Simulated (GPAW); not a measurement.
A run of GPAW 26.7.0 is set up as follows.

Contents of run.py:

```python
from ase import Atoms
from ase.dft.bandgap import bandgap
from ase.io import write
from ase.units import GPa
from ase.parallel import parprint
from gpaw import GPAW, PW, setup_paths

setup_paths.insert(0, '.')

atoms = Atoms(['Cu', 'Cu', 'O', 'O'],
              cell=[[2.34185, -1.7113, 0.0],
                    [2.34185, 1.7113, 0.0],
                    [-0.8500274268, 0.0, 5.0578693947]],
              scaled_positions=[[0.506306, -0.008913, 0.500046],
                                [-0.00305, 0.511865, 0.007766],
                                [0.412581, 0.582175, 0.754304],
                                [0.579359, 0.409346, 0.251624]],
              pbc=True)

calc = GPAW(mode=PW(800),
            xc='PBEsol',
            kpts={'size': (10, 10, 5), 'gamma': True},
            occupations={'name': 'fermi-dirac', 'width': 0.05},
            nbands=33,
            convergence={'density': 1e-05, 'energy': 1e-05},
            maxiter=150,
            txt='gpaw.txt')
atoms.calc = calc
energy = atoms.get_potential_energy()
forces = atoms.get_forces()
stress = atoms.get_stress()
calc.write('gs.gpw')
write('result.traj', atoms)
parprint(f'Energy: {energy:.6f} eV')
parprint('Forces (eV/A):')
parprint(forces.round(4))
parprint('Stress (GPa):', (stress / GPa).round(3))
parprint('Fermi level:', round(calc.get_fermi_level(), 4), 'eV')
parprint(f'Gap: {bandgap(calc)[0]:.4f} eV, direct: {bandgap(calc, direct=True)[0]:.4f} eV')
```

Potentials or basis: PAW data sets generated in the run's folder for this functional, pw.

Command:

```console
$ gpaw-setup -f PBEsol Cu O
$ OMP_NUM_THREADS=1 mpirun -n 4 gpaw python run.py
```

Q: Estimate the largest force.

A: 0.432 eV/Å.

Q: What does it give for the pressure?

A: -0.4 GPa.

Q: Predict the band gap on the k mesh.

A: None (metal or under the smearing width).

Forces in eV/Å, atoms in the order of the input:
```
Cu  -0.044  0.142  0.405
Cu  -0.195  0.030 -0.342
O    0.094 -0.395 -0.112
O    0.144  0.224  0.049
```

Caveat: with this Cu data set, volumes or pressures lay over 1.5 % or 2 GPa off other programs in two to four cells of ten; the run has no spin polarisation; semilocal functionals often make such compounds metallic where correlation or magnetic order opens a gap, which also shifts bond lengths.

The PBEsol single point behind this (4 atoms in its input) needed 32 s (wall time) on 4 MPI ranks of AMD EPYC 9R45 (Zen 5). The host was shared with other jobs, which can slow a run.
